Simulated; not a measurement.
# GdCu2

Level of theory: DFT, PBE, scalar-relativistic, collinear spin; plane waves to 420 eV with PAW datasets, Γ-centred 8×8×8 mesh, 0.05 eV Gaussian smearing. The datasets are the program's generated set soft_2.

```cif
data_structure
_symmetry_space_group_name_H-M 'P 1'
_symmetry_Int_Tables_number 1
_cell_length_a 5.4962
_cell_length_b 5.4962
_cell_length_c 5.4962
_cell_angle_alpha 133.359
_cell_angle_beta 102.219
_cell_angle_gamma 95.842
_cell_volume 110.62
loop_
_atom_site_label
_atom_site_type_symbol
_atom_site_fract_x
_atom_site_fract_y
_atom_site_fract_z
_atom_site_occupancy
Cu1 Cu 0.88645 0.33476 0.55168 1
Cu2 Cu 0.11355 0.66524 0.44832 1
Cu3 Cu 0.71692 0.66524 0.05168 1
Cu4 Cu 0.28308 0.33476 0.94832 1
Gd1 Gd 0.70802 0.95802 0.75000 1
Gd2 Gd 0.29198 0.04198 0.25000 1
```

The chain of runs began from a structure of the Materials Project database, expanded in volume; all values here are this work's own. Such entries can be computed or ordered models and not known phases.

Magnetic state: ferromagnetic, site spin moments Gd 6.98 μB.

The cell above was scaled in volume, and shape and atoms were relaxed at each volume within its symmetry. Energies are counted from the cell above.

Cell and atoms are those of this level's equilibrium.

| V (Å³/atom) | ΔE (meV/atom) | P from the stress (GPa) |
| --- | --- | --- |
| 17.699 | 7.33 | 3.33 |
| 18.068 | 1.74 | 1.55 |
| 18.437 | 0.00 | -0.01 |
| 18.805 | 1.70 | -1.38 |
| 19.174 | 6.22 | -2.51 |

Question: Do the energies and the pressures agree? Compare −ΔE/ΔV between neighbouring points (1 meV/Å³ = 0.1602 GPa) with the mean of their pressures.

Answer: 
```json
{"interval (Å³/atom)": "17.70 to 18.07", "−ΔE/ΔV (GPa)": "2.4", "mean P (GPa)": "2.4"}
{"interval (Å³/atom)": "18.07 to 18.44", "−ΔE/ΔV (GPa)": "0.8", "mean P (GPa)": "0.8"}
{"interval (Å³/atom)": "18.44 to 18.81", "−ΔE/ΔV (GPa)": "-0.7", "mean P (GPa)": "-0.7"}
{"interval (Å³/atom)": "18.81 to 19.17", "−ΔE/ΔV (GPa)": "-2.0", "mean P (GPa)": "-1.9"}
```
They differ by 0.04 GPa at most.

Question: What do the two routes give for V0, B0 and B0′?

Answer: A third-order Birch–Murnaghan fit of the energies: V0 = 18.43 Å³/atom, B0 = 73 GPa, B0′ = 6.6. A polynomial of P in ln V, with B = −dP/d ln V at P = 0: V0 = 18.43 Å³/atom, B0 = 74 GPa, B0′ = 6.3.

B0·V0 = 73.1 GPa × 18.43 Å³ = 8.40 eV/atom sets the scale: near the minimum ΔE ≈ ½ B0 V0 x², with x = V/V0 − 1, and a pressure of 0.7 GPa squeezes the volume by about 1 %. At the ends of the curve: x = −4.0 % predicts 6.6 meV/atom and the run gives 7.3; x = +4.0 % predicts 6.9 meV/atom and the run gives 6.2. Compression costs more and expansion less than the parabola says, since the crystal stiffens as it shrinks; B0′ measures that.

Without a U the 4f levels of Gd lie too near the Fermi level, so their share of the states there, and what hangs on it, is overstated. No spin–orbit coupling, a notable omission for heavy elements. The run wasn't fully tested for a lower electronic state. Site moments are of spin, integrated over atomic spheres. The run is a metal.

Cost: 5 of the runs behind this (inputs of 6 atoms) needed 2.6 to 3.7 min of wall time each (median 2.8 min), on 4 threads of Arm Neoverse V2. Launch command: `dft run input.yaml --threads 4 --pin off --max-ram 7168MiB --backend cpu --events-out ev --progress --plain --runs-dir out`. The hosts were shared, and the program was a development build.
